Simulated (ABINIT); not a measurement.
# HgTe (P3_121) in ABINIT: settings compared

Aim: see how the results for HgTe move with the level of theory and the settings. Levels: TB-mBJ, LDA. Tasks: band structure.

Program: ABINIT 10.8.3 (patched build). These are calculated values, not measurements. Logs are shortened: lines on timing, memory, paths and dates and some standing lists are left out, and cuts for length are marked. The log counts tension as positive stress, the text compression.

## 1. The structure

The structure is trigonal, space group P3_121 (No. 152). The conventional cell has a = 4.655 Å, b = 4.655 Å, c = 10.423 Å, α = 90.00°, β = 90.00°, γ = 120.00°. Around Hg (site symmetry 2) lie 2 Te at 2.72 Å. Around Te (site symmetry 2) lie 2 Hg at 2.72 Å.

Measurements of this composition are mostly on another form, of space group No. 216.

## 2. Band structure, TB-mBJ

The input, run.abi:

```
# Datasets: ground state, then fixed potential
ndtset 2

# Pseudopotentials
pp_dirpath "./"
pseudos "Hg.LDA_PW-JTH.xml, Te.LDA_PW-JTH.xml"

# Structure
acell 3*1.0
rprim
     8.7975018683     0.0000000000     0.0000000000
    -4.3987509342     7.6188601078     0.0000000000
     0.0000000000     0.0000000000    19.6969718749
ntypat 2
znucl 80 52
natom 6
typat 1 1 1 2 2 2
xred
     0.6838584700     0.0000000000     0.3333333333
     0.0000000000     0.6838584700     0.6666666667
     0.3161415300     0.3161415300     0.0000000000
     0.5144290500     0.0000000000     0.8333333333
     0.0000000000     0.5144290500     0.1666666667
     0.4855709500     0.4855709500     0.5000000000

# Plane-wave basis
ecut 23.0
pawecutdg 45.0

# Exchange and correlation
ixc -208012
usekden 1
pawxcdev 0

# Bands and occupations
occopt 3
tsmear 0.00183747

# SCF cycle
nstep 100
diemix 0.3
optforces 0
optstress 0

# Output
iomode 3
prtwf 0
prteig 0
prtebands 0
enunit 1
prtden1 1
prtkden1 1

# Dataset 1
kptopt1 1
ngkpt1 5 5 2
nshiftk1 1
shiftk1 0.0 0.0 0.0
nband1 33
tolvrs1 1.0e-7

# Dataset 2: bands along G-M-K-G-A-L-H-A
iscf2 -2
getden2 1
getkden2 1
nband2 39
nbdbuf2 4
tolwfr2 1.0e-11
kptopt2 -7
ndivsm2 8
prteig2 1
prtvol2 -3
kptbounds2
     0.0000000000     0.0000000000     0.0000000000
     0.5000000000     0.0000000000     0.0000000000
     0.3333333333     0.3333333333     0.0000000000
     0.0000000000     0.0000000000     0.0000000000
     0.0000000000     0.0000000000     0.5000000000
     0.5000000000     0.0000000000     0.5000000000
     0.3333333333     0.3333333333     0.5000000000
     0.0000000000     0.0000000000     0.5000000000
```

Potentials or basis: JTH PAW LDA v2.0.

Launch:

```console
$ mpirun --bind-to none -np 4 abinit run.abi > log 2>&1
```

run.abo:

```text
.Version 10.8.3 of ABINIT
 DATASET    1 : space group P3_1 2 1 (#152); Bravais hP (primitive hexag.)
================================================================================
 Values of the parameters that define the memory need for DATASET  1.
     intxc =       0    ionmov =       0      iscf =       7    lmnmax =      18
     lnmax =       6     mgfft =      90  mpssoang =       3    mqgrid =    5948
     natom =       6  nloc_mem =       2    nspden =       1   nspinor =       1
    nsppol =       1      nsym =       6    n1xccc =       1    ntypat =       2
    occopt =       3   xclevel =       2
       mpw =        6976          nfft =      144000          nkpt =          10
Pmy_natom=         2
 PAW method is used; the additional fine FFT grid is defined by:
   mgfftf=       120    nfftf =    349920
================================================================================
================================================================================

 DATASET    2 : space group P3_1 2 1 (#152); Bravais hP (primitive hexag.)
================================================================================
 Values of the parameters that define the memory need for DATASET  2.
     intxc =       0    ionmov =       0      iscf =      -2    lmnmax =      18
     lnmax =       6     mgfft =      90  mpssoang =       3    mqgrid =    5948
     natom =       6  nloc_mem =       2    nspden =       1   nspinor =       1
    nsppol =       1      nsym =       6    n1xccc =       1    ntypat =       2
    occopt =       3   xclevel =       2
       mpw =        7015          nfft =      144000          nkpt =         123
Pmy_natom=         2
 PAW method is used; the additional fine FFT grid is defined by:
   mgfftf=       120    nfftf =    349920
================================================================================
================================================================================

--------------------------------------------------------------------------------
------------- Echo of variables that govern the present computation ------------
--------------------------------------------------------------------------------
 -outvars: echo values of preprocessed input variables --------
            acell      1.0000000000E+00  1.0000000000E+00  1.0000000000E+00 Bohr
              amu      2.00590000E+02  1.27600000E+02
           diemix      3.00000000E-01
             ecut      2.30000000E+01 Hartree
           enunit           1
           getden1          0
           getden2          1
          getkden1          0
          getkden2          1
             iscf1          7
             iscf2         -2
              ixc     -208012
           jdtset        1    2
           kptopt1          1
           kptopt2         -7
         kptrlatt        5    0    0      0    5    0      0    0    2
          kptrlen1     3.93939437E+01
          kptrlen2     3.00000000E+01
            natom           6
            nband1         33
            nband2         39
           nbdbuf1          0
           nbdbuf2          4
           ndtset           2
           ndivsm1          0
           ndivsm2          8
            ngfft          40      40      90
          ngfftdg          54      54     120
             nkpt1         10
             nkpt2        123
            nstep         100
             nsym           6
           ntypat           2
           occopt           3
        optforces           0
        optstress           0
        pawecutdg      4.50000000E+01 Hartree
         pawxcdev           0
        prtebands           0
           prteig1          0
           prteig2          1
          prtkden           1
           prtvol1          0
           prtvol2         -3
            prtwf           0
            rprim      8.7975018683E+00  0.0000000000E+00  0.0000000000E+00
                      -4.3987509342E+00  7.6188601078E+00  0.0000000000E+00
[... 1880 lines left out ...]
 Total kinetic energy density [Ha/Bohr^3]
)     Maximum=    5.1753E-01  at reduced coord.    0.2963    0.3148    0.9583
)     Minimum=    8.2223E-04  at reduced coord.    0.7037    0.8889    0.0750
   Integrated=    3.9386E+01
--------------------------------------------------------------------------------

--- !ResultsGS
iteration_state: {dtset: 2, }
comment   : Summary of ground state results
lattice_vectors:
- [  8.7975019,   0.0000000,   0.0000000, ]
- [ -4.3987509,   7.6188601,   0.0000000, ]
- [  0.0000000,   0.0000000,  19.6969719, ]
lattice_lengths: [   8.79750,    8.79750,   19.69697, ]
lattice_angles: [ 90.000,  90.000, 120.000, ] # degrees, (23, 13, 12)
lattice_volume:   1.3202277E+03
convergence: {deltae:  0.000E+00, res2:  0.000E+00, residm:  9.999E-12, diffor:  0.000E+00, }
etotal    :  -1.16322193E+02
entropy   :   0.00000000E+00
fermie    :  -7.83418838E-02
cartesian_stress_tensor: null
pressure_GPa: null
xred      :
- [  6.8386E-01,   7.4015E-17,   3.3333E-01, Hg]
- [  5.2553E-18,   6.8386E-01,   6.6667E-01, Hg]
- [  3.1614E-01,   3.1614E-01,   8.3267E-17, Hg]
- [  5.1443E-01,   7.4015E-17,   8.3333E-01, Te]
- [  5.2553E-18,   5.1443E-01,   1.6667E-01, Te]
- [  4.8557E-01,   4.8557E-01,   5.0000E-01, Te]
cartesian_forces: null
force_length_stats: {min: null, max: null, mean: null, }
...

 Integrated electronic density in atomic spheres:
 ------------------------------------------------
 Atom  Sphere_radius  Integrated_density
    1        2.40020          9.95952688
    2        2.40020          9.95952688
    3        2.40020          9.95952688
    4        2.31107          3.14465063
    5        2.31107          3.14465063
    6        2.31107          3.14465063

================================================================================

 ----iterations are completed or convergence reached----

 Mean square residual over all n,k,spin=   74.285E-13; max=  99.992E-13
 reduced coordinates (array xred) for    6 atoms
       0.683858470000      0.000000000000      0.333333333333
       0.000000000000      0.683858470000      0.666666666667
       0.316141530000      0.316141530000      0.000000000000
       0.514429050000      0.000000000000      0.833333333333
       0.000000000000      0.514429050000      0.166666666667
       0.485570950000      0.485570950000      0.500000000000

 cartesian coordinates (angstrom) at end:
    1      3.18366036485192     0.00000000000000     3.47439621097440
    2     -1.59183018244406     2.75713075298743     6.94879242194880
    3      0.73588856677698     1.27459638638313     0.00000000000000
    4      2.39489228964793     0.00000000000000     8.68599052743600
    5     -1.19744614483758     2.07403756216562     1.73719810548720
    6      1.13027260437450     1.95768957720495     5.21159431646160
 length scales=  1.000000000000  1.000000000000  1.000000000000 bohr
              =  0.529177210544  0.529177210544  0.529177210544 angstroms
 Eigenvalues (   eV  ) for nkpt= 123  k points:
 kpt#   1, nband= 39, wtk=  1.00000, kpt=  0.0000  0.0000  0.0000 (reduced coord)
 -14.23628  -13.40474  -13.40474   -9.88945   -9.88945   -9.58705   -9.55069   -9.55069
  -9.43995   -9.35276   -9.35276   -9.35049   -9.19531   -9.19531   -9.16843   -9.12899
  -9.12899   -9.10562   -6.70029   -6.70029   -4.13760   -3.93776   -3.72680   -3.72680
  -2.79587   -2.77667   -2.77667   -1.67746    0.09555    0.09555    1.19437    1.19437
   1.94720    2.61284    2.61284    3.47563    4.54511    4.88499    4.88499
 kpt#   2, nband= 39, wtk=  1.00000, kpt=  0.0238  0.0000  0.0000 (reduced coord)
 -14.23371  -13.40441  -13.40370   -9.89011   -9.88979   -9.58582   -9.55013   -9.54861
  -9.43948   -9.35275   -9.35256   -9.34988   -9.19630   -9.19523   -9.16734   -9.12874
  -9.12871   -9.10554   -6.70001   -6.69733   -4.14704   -4.03495   -3.72950   -3.65860
  -2.83182   -2.78941   -2.75206   -1.66478    0.10033    0.10549    1.18112    1.19045
   1.96330    2.61012    2.62863    3.50220    4.52842    4.84123    4.86980
 kpt#   3, nband= 39, wtk=  1.00000, kpt=  0.0476  0.0000  0.0000 (reduced coord)
 -14.22603  -13.40345  -13.40061   -9.89198   -9.89074   -9.58235   -9.54842   -9.54250
  -9.43809   -9.35262   -9.35190   -9.34816   -9.19887   -9.19497   -9.16452   -9.12803
  -9.12777   -9.10529   -6.69935   -6.68854   -4.21158   -4.17330   -3.73766   -3.57108
  -2.88919   -2.82458   -2.72985   -1.62442    0.10961    0.13012    1.15049    1.18468
[... 707 lines left out ...]
  -2.95619   -2.89566   -2.63079   -0.70275   -0.68954    0.39205    0.47905    2.11881
   2.14906    2.73878    2.79883    3.19340    4.16014    4.33074    4.33184
 kpt# 122, nband= 39, wtk=  1.00000, kpt=  0.0139  0.0139  0.5000 (reduced coord)
 -13.99842  -13.99801  -12.98701  -10.21281   -9.65936   -9.65728   -9.51779   -9.44604
  -9.44565   -9.42339   -9.34435   -9.34414   -9.19441   -9.19296   -9.16613   -9.15113
  -9.10435   -9.10427   -7.17743   -5.36293   -5.35451   -3.80101   -3.76386   -3.73723
  -2.89247   -2.87666   -2.60496   -0.72807   -0.72445    0.31772    0.51206    2.12610
   2.13341    2.81706    2.83843    3.19588    4.16285    4.21791    4.21888
 kpt# 123, nband= 39, wtk=  1.00000, kpt=  0.0000  0.0000  0.5000 (reduced coord)
 -14.00039  -14.00039  -12.98616  -10.21333   -9.65995   -9.65995   -9.51814   -9.44600
  -9.44600   -9.42343   -9.34473   -9.34473   -9.19317   -9.19317   -9.16749   -9.15130
  -9.10441   -9.10441   -7.18019   -5.34883   -5.34883   -3.78289   -3.75334   -3.75334
  -2.87012   -2.87012   -2.59614   -0.73701   -0.73701    0.29171    0.52383    2.12716
   2.12716    2.84977    2.84977    3.20646    4.16677    4.17117    4.17117

== END DATASET(S) ==============================================================
================================================================================

 -outvars: echo values of variables after computation  --------
            acell      1.0000000000E+00  1.0000000000E+00  1.0000000000E+00 Bohr
           etotal1    -1.1632219258E+02
            fcart1     9.9999999999E+99  9.9999999999E+99  9.9999999999E+99
                       9.9999999999E+99  9.9999999999E+99  9.9999999999E+99
                       9.9999999999E+99  9.9999999999E+99  9.9999999999E+99
                       9.9999999999E+99  9.9999999999E+99  9.9999999999E+99
                       9.9999999999E+99  9.9999999999E+99  9.9999999999E+99
                       9.9999999999E+99  9.9999999999E+99  9.9999999999E+99
            rprim      8.7975018683E+00  0.0000000000E+00  0.0000000000E+00
                      -4.3987509342E+00  7.6188601078E+00  0.0000000000E+00
                       0.0000000000E+00  0.0000000000E+00  1.9696971875E+01
           strten1     9.9999999999E+99  9.9999999999E+99  9.9999999999E+99
                       9.9999999999E+99  9.9999999999E+99  9.9999999999E+99
           xangst      3.1836603649E+00  2.9840775328E-16  3.4743962110E+00
                      -1.5918301824E+00  2.7571307530E+00  6.9487924219E+00
                       7.3588856678E-01  1.2745963864E+00  8.6790480077E-16
                       2.3948922896E+00  2.9840775328E-16  8.6859905274E+00
                      -1.1974461448E+00  2.0740375622E+00  1.7371981055E+00
                       1.1302726044E+00  1.9576895772E+00  5.2115943165E+00
             xred      6.8385847000E-01  7.4014868308E-17  3.3333333333E-01
                       5.2552933551E-18  6.8385847000E-01  6.6666666667E-01
                       3.1614153000E-01  3.1614153000E-01  8.3266726847E-17
                       5.1442905000E-01  7.4014868308E-17  8.3333333333E-01
                       5.2552933551E-18  5.1442905000E-01  1.6666666667E-01
                       4.8557095000E-01  4.8557095000E-01  5.0000000000E-01
 Calculation completed.
```

It took 21 min on 4 MPI ranks of Arm Neoverse V2, shared host; peak memory 1.4 GiB.

What came out:

```yaml
Band_gap_on_the_k_mesh: 0.92 eV, indirect (least direct gap 1.10 eV)
Band_gap_along_the_path: 0.92 eV, indirect (least direct gap 1.09 eV)
Valence_electrons_inside_the_program's_atomic_spheres: Hg 9.96; Te 3.14
```

Levels at the corners of the path, in eV from the valence-band top:
```
point  band 25  band 26  band 27  band 28  band 29  band 30
    Γ    -0.20    -0.18    -0.18     0.92     2.69     2.69
    M    -1.24    -0.97    -0.77     1.23     2.10     2.18
    K    -1.27    -0.88    -0.88     1.41     2.06     2.06
    Γ    -0.20    -0.18    -0.18     0.92     2.69     2.69
    A    -0.27    -0.27     0.00     1.86     1.86     2.89
    L    -1.74    -0.94    -0.67     1.37     1.92     3.10
    H    -2.07    -1.85    -0.69     2.10     2.53     2.53
    A    -0.27    -0.27     0.00     1.86     1.86     2.89
```

Caveat: the constant c of TB-mBJ comes from the pseudo density here, which moves gaps by up to 0.3 eV between sets of potentials; the PAW data sets were made with another functional, which shifts forces and pressure a little; spin-orbit coupling is left out, which moves the levels of the heavy elements.

## 3. Band structure, LDA

Changes to run.abi since step 2:

```diff
@@ -8,7 +8,7 @@
 # Structure
-acell 3*1.0
+acell 3*1.0 Angstrom
 rprim
-     8.7975018683     0.0000000000     0.0000000000
-    -4.3987509342     7.6188601078     0.0000000000
-     0.0000000000     0.0000000000    19.6969718749
+     4.6554375016     0.0000000000     0.0000000000
+    -2.3277187508     4.0317271421     0.0000000000
+     0.0000000000     0.0000000000    10.4231886400
 ntypat 2
@@ -26,9 +26,7 @@
 # Plane-wave basis
-ecut 23.0
-pawecutdg 45.0
+ecut 517.016339 eV
+pawecutdg 38.0
 
 # Exchange and correlation
-ixc -208012
-usekden 1
-pawxcdev 0
+ixc 7
 
@@ -40,5 +38,2 @@
 nstep 100
-diemix 0.3
-optforces 0
-optstress 0
 
@@ -51,3 +46,2 @@
 prtden1 1
-prtkden1 1
 
@@ -55,3 +49,3 @@
 kptopt1 1
-ngkpt1 5 5 2
+ngkpt1 7 7 3
 nshiftk1 1
@@ -59,3 +53,3 @@
 nband1 33
-tolvrs1 1.0e-7
+tolvrs1 1.0e-9
 
@@ -64,3 +58,2 @@
 getden2 1
-getkden2 1
 nband2 39
@@ -69,5 +62,4 @@
 kptopt2 -7
-ndivsm2 8
+ndivsm2 5
 prteig2 1
-prtvol2 -3
 kptbounds2
```

Potentials or basis: JTH PAW LDA v2.0.

Launch:

```console
$ abinit run.abi > log 2>&1
```

Run time: 14 min. Hardware: 1 thread of Arm Neoverse V1, shared host; peak memory 0.38 GiB.

Results (log left out):

- Free energy: -4148.7930 eV
- Pressure: -3.0 GPa
- Largest force: 0.047 eV/Å
- Band gap on the k mesh: 0.58 eV, indirect (least direct gap 0.73 eV)
- Band gap along the path: 0.55 eV, indirect (least direct gap 0.71 eV)
- Valence electrons inside the program's atomic spheres: Hg 9.95; Te 3.10

Forces on the atoms (eV/Å):
```
Hg  -0.044  0.000  0.000
Hg   0.022 -0.038  0.000
Hg   0.022  0.038  0.000
Te  -0.047  0.000  0.000
Te   0.024 -0.041  0.000
Te   0.024  0.041  0.000
```

Stress tensor (GPa, compression positive):
```
-2.92  0.00  0.00
 0.00 -2.92  0.00
 0.00  0.00 -3.29
```

Levels at the corners of the path, in eV from the valence-band top:
```csv
point,band 24,band 25,band 26,band 27,band 28,band 29,band 30,band 31
Γ,-1.23,-0.20,-0.18,-0.18,0.55,2.08,2.08,3.04
M,-2.02,-1.33,-1.05,-0.88,0.64,1.48,1.70,2.52
K,-2.69,-1.37,-0.99,-0.99,0.77,1.50,1.50,4.72
Γ,-1.23,-0.20,-0.18,-0.18,0.55,2.08,2.08,3.04
A,-1.28,-0.27,-0.27,0.00,1.36,1.36,2.01,2.59
L,-2.03,-1.93,-1.06,-0.80,0.93,1.52,2.28,2.57
H,-2.28,-2.28,-2.02,-0.94,1.68,2.10,2.10,3.76
A,-1.28,-0.27,-0.27,0.00,1.36,1.36,2.01,2.59
```

Caveat: spin-orbit coupling is left out, which moves the levels of the heavy elements.
